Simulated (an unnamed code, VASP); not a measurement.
**Tl: VASP beside the unnamed code**

INCAR

```
SYSTEM = Tl
  ALGO = Normal
  EDIFF = 1E-8
  ENCUT = 520
  GGA = PE
  ISIF = 2
  ISMEAR = -1
  LASPH = .True.
  LCHARG = .False.
  LEFG = .True.
  LREAL = .False.
  LWAVE = .False.
  NBANDS = 12
  NELM = 60
  PREC = Accurate
  SIGMA = 0.05
```

Contents of KPOINTS:

```
k-points
0
Gamma
  14 14 14
  0 0 0
```

File POSCAR:

```
Tl
1.0
    0.0000000000      2.1650000000      2.1650000000
    2.1650000000      0.0000000000      2.1650000000
    2.1650000000      2.1650000000      0.0000000000
Tl
1
Direct
    0.0000000000      0.0000000000      0.0000000000
```

Input for the unnamed code:

```yaml
crystal:
  lattice:
    - [0.0, 2.165, 2.165]
    - [2.165, 0.0, 2.165]
    - [2.165, 2.165, 0.0]
  atoms:
    - { symbol: Tl, position: [0.0, 0.0, 0.0] }
kpoints:
  mp_grid: { grid: [14, 14, 14] }
  band_path:
    path:
      - [0.0, 0.0, 0.0]
      - [0.5, 0.0, 0.5]
      - [0.625, 0.25, 0.625]
      - [0.375, 0.375, 0.75]
      - [0.0, 0.0, 0.0]
      - [0.5, 0.5, 0.5]
      - [0.5, 0.25, 0.75]
      - [0.5, 0.0, 0.5]
    npoints: 8
scf:
  occupations: { method: fermi_dirac, width: 0.05 }
hamiltonian:
  xc: pbe
  pseudopotentials: { kind: paw }
output:
  forces: true
  stress: true
  eigenvalues: true
  efg: { contact_densities: true }
  populations: true
  bader: true
  dos: { projected: true, de: 0.2, e_range: [-14, 8] }
```

Alike in both runs: task electric field gradients; functional PBE; k mesh 14 × 14 × 14; occupations fermi-dirac, width 0.05 eV; no spin polarisation.

```csv
,VASP,unnamed code
version,VASP 6.6.1,unnamed code
potentials or method,"VASP PAW PBE potentials, release 64 (Tl_d)","PAW with the unnamed code's default frozen-core files, scalar-relativistic"
plane-wave cutoff (eV),520,420
valence electrons in the cell,13,13
```

```csv
,VASP,unnamed code,unnamed code less VASP
Vzz of the field gradient on the site that differs most (V/Å²),0.0,0.0,0.00
```

The unnamed code warned: «gradients_without_spin_orbit».

 Spin-orbit coupling is left out, which matters for the levels of Tl.
